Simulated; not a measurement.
The calculation used an electronic-structure code, DFT PBE, scalar-relativistic, plane waves, PAW. Settings: cutoff 420 eV, Γ-centred meshes no coarser than 0.19 Å⁻¹ for metals and 0.3 Å⁻¹ for insulators (2π included), Gaussian smearing.

These are static lattice energies at zero pressure. The comparison covers the computed candidates alone. For metals, differences of a few meV/atom aren't resolved. Spin–orbit coupling is left out. No run is spin-polarised.

(1) Which is lower for Mg2Tl, the MoSi2 (C11b) or the Fe2P structure, and by how much?

Answers

(1) The Fe2P structure, by 11 meV/atom. It takes 24.0 Å³/atom against 24.4.

Cost: 4 of the runs behind this (PBE cell relaxation) took 4.9 s to 3 min of wall time each, on 1 to 2 threads of Arm Neoverse V1 or Intel Xeon Platinum 8488C (Sapphire Rapids), where recorded. Some shared hosts; development build.
